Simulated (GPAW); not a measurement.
GaP:

```
CELL_PARAMETERS angstrom
3.84172 0.00000 0.00000
-1.92086 3.32703 0.00000
0.00000 0.00000 6.33293
ATOMIC_POSITIONS crystal
Ga 0.33333 0.66667 0.00005
Ga 0.66667 0.33333 0.50005
P 0.33333 0.66667 0.37395
P 0.66667 0.33333 0.87395
```

Measurements of this composition are mostly on another form, of space group No. 216.

```yaml
Program: GPAW 26.7.0
Task: relaxation of cell and atoms
Functional: revPBE
Dispersion: D3
Potentials_or_basis: the program's PAW data sets (release 1.2.1) made for this functional
Cutoff: 600 eV
Basis: pw
k_mesh: 6 × 6 × 3
Occupations: fermi-dirac, width 0.05 eV
Spin: no spin polarisation
```

At the start: pressure 3.1 GPa; volume 20.24 Å³/atom.

How do energy, volume and symmetry change on relaxing?

Over 4 steps the energy falls by 6.9 meV/atom and the volume is 20.94 Å³/atom (+3.5 %); space group P6_3mc (No. 186, to 0.05 Å).

Step by step:
```csv
step,energy change (eV),largest force (eV/Å),pressure (GPa),volume (Å³)
1,0.0000,0.0541,3.14,80.94
2,-0.0065,0.0358,2.73,81.29
3,-0.0272,0.0508,0.17,83.61
4,-0.0275,0.0369,0.04,83.74
```

Final structure:
```cif
data_structure
_symmetry_space_group_name_H-M 'P 1'
_symmetry_Int_Tables_number 1
_cell_length_a 3.8835
_cell_length_b 3.8835
_cell_length_c 6.4118
_cell_angle_alpha 90.000
_cell_angle_beta 90.000
_cell_angle_gamma 120.000
_cell_volume 83.74
loop_
_atom_site_label
_atom_site_type_symbol
_atom_site_fract_x
_atom_site_fract_y
_atom_site_fract_z
_atom_site_occupancy
Ga1 Ga 0.33333 0.66667 0.00070 1
Ga2 Ga 0.66667 0.33333 0.50070 1
P1 P 0.33333 0.66667 0.37330 1
P2 P 0.66667 0.33333 0.87330 1
```

Caveat: the data sets keep Ga 3d, Li 1s and Be 1s frozen, and some such compounds lay over 1.5 % in volume off other programs; the real-space grid changes only in steps as the cell moves; an odd mesh through Γ misses points on the zone boundary, where band edges often lie.

Time and hardware: the revPBE+D3 cell relaxation behind this (4 atoms in its input) took 43 s on one thread of Arm Neoverse V2. The host was shared with other jobs.
